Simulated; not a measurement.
Method: DFT PBE, scalar-relativistic, plane waves, PAW. Settings: cutoff 420 eV, Γ-centred meshes spaced at most about 0.3 Å⁻¹ (2π included), Gaussian smearing. No spin polarisation.

All energies are static (0 K, no zero-point motion).

Two relaxed structures of KTeF5:

1.

```cif
data_structure
_symmetry_space_group_name_H-M 'Amm2'
_symmetry_Int_Tables_number 38
_cell_length_a 5.9473
_cell_length_b 6.3900
_cell_length_c 7.1967
_cell_angle_alpha 90.000
_cell_angle_beta 90.000
_cell_angle_gamma 90.000
_cell_volume 273.50
loop_
_atom_site_label
_atom_site_type_symbol
_atom_site_symmetry_multiplicity
_atom_site_Wyckoff_symbol
_atom_site_fract_x
_atom_site_fract_y
_atom_site_fract_z
_atom_site_occupancy
K1 K 2 a 0.00000 0.50000 0.05127 1
Te1 Te 2 b 0.50000 0.50000 0.40040 1
F1 F 2 b 0.50000 0.50000 0.13403 1
F2 F 8 f 0.25975 0.78534 0.85192 1
```

2.

```cif
data_structure
_symmetry_space_group_name_H-M 'Pbcm'
_symmetry_Int_Tables_number 57
_cell_length_a 4.9225
_cell_length_b 9.5510
_cell_length_c 11.5695
_cell_angle_alpha 90.000
_cell_angle_beta 90.000
_cell_angle_gamma 90.000
_cell_volume 543.94
loop_
_atom_site_label
_atom_site_type_symbol
_atom_site_symmetry_multiplicity
_atom_site_Wyckoff_symbol
_atom_site_fract_x
_atom_site_fract_y
_atom_site_fract_z
_atom_site_occupancy
K1 K 4 c 0.52400 0.25000 0.00000 1
Te1 Te 4 d 0.13648 0.06534 0.25000 1
F1 F 4 d 0.58878 0.79216 0.75000 1
F2 F 8 e 0.98883 0.19217 0.37330 1
F3 F 8 e 0.38409 0.98938 0.12692 1
```

**Question.** Which is lower in energy, and by how much?

**Answer.** Cell 2 is lower, by 5 meV/atom. Cell 1 has space group Amm2 (No. 38), 19.5 Å³/atom and a gap of 5.30 eV on its mesh; cell 2 has space group Pbcm (No. 57), 19.4 Å³/atom and a gap of 5.26 eV. In cell 1, K is surrounded by 4 F at 2.79 Å and 6 F at 2.99–3.03 Å; Te is surrounded by 5 F at 1.92–2.01 Å; F on a site of symmetry mm2 is surrounded by 1 Te at 1.92 Å, 4 F at 2.53 Å and 2 K at 3.03 Å; 1 more site not described. In cell 2, around K lie 4 F at 2.75–2.77 Å and 6 F at 2.97–3.06 Å; Te is surrounded by 5 F at 1.92–2.01 Å; F on a site of symmetry m is surrounded by 1 Te at 1.92 Å, 4 F at 2.53 Å and 2 K at 2.97 Å; 2 more sites not described. Origin: cell 1, invented, then shaken at random and relaxed again; cell 2, reached from a Materials Project cell.

These runs have no spin–orbit coupling, which can matter for Te. Kohn–Sham gaps at this level usually fall short of measured ones. The missing spin–orbit coupling can work the other way here. Cells relaxed within their symmetry can be saddle points.
